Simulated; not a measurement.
BePd:

```
Pd Be
1.0
     2.81300    0.00000    0.00000
     0.00000    2.81300    0.00000
     0.00000    0.00000    2.81300
Pd Be
1 1
Direct
  0.50000 0.50000 0.50000
  0.00000 0.00000 0.00000
```

| Item | Value |
| --- | --- |
| Program | unnamed code |
| Task | relaxation of cell and atoms |
| Functional | BLYP |
| Potentials or basis | built-in PAW |
| Cutoff | 420 eV (not typed: the program's choice for these potentials) |
| k mesh | 9 × 9 × 9 |
| Occupations | fermi-dirac, width 0.05 eV |
| Spin | no spin polarisation |

At the start: volume 11.13 Å³/atom.

Problem. Where does the relaxation end?

Solution. It ends after 5 steps and the volume is 11.76 Å³/atom (+5.7 %); space group Pm-3m (No. 221, to 0.05 Å).

Step by step:
| step | energy change (eV) | largest force (eV/Å) | volume (Å³) |
| --- | --- | --- | --- |
| 1 | 0.0000 | 0.0000 | 22.26 |
| 2 | -0.0354 | 0.0000 | 23.68 |
| 3 | -0.0360 | 0.0000 | 23.54 |
| 4 | -0.0360 | 0.0000 | 23.52 |
| 5 | -0.0364 | 0.0000 | 23.52 |

Final structure:
```
CELL_PARAMETERS angstrom
2.86512 0.00000 0.00000
0.00000 2.86512 0.00000
0.00000 0.00000 2.86512
ATOMIC_POSITIONS crystal
Pd 0.50000 0.50000 0.50000
Be 0.00000 0.00000 0.00000
```

Caveat: the plane-wave basis is chosen anew once the cell has moved, so the energies of steps on either side of that aren't comparable; the PAW data sets come from PBE, with cores solved anew for the run's functional, which leaves a small shift of forces and pressure.

The BLYP cell relaxation behind this (2 atoms in its input) needed 2.7 s (wall time) on 2 threads of Arm Neoverse V1, with a peak memory of 0.28 GiB. Command: `dft run input.yaml --threads 2 --pin off --max-ram 5632MiB --backend cpu --events-out ev --progress --plain --runs-dir out`. The host was shared with other jobs. The program was a development build.
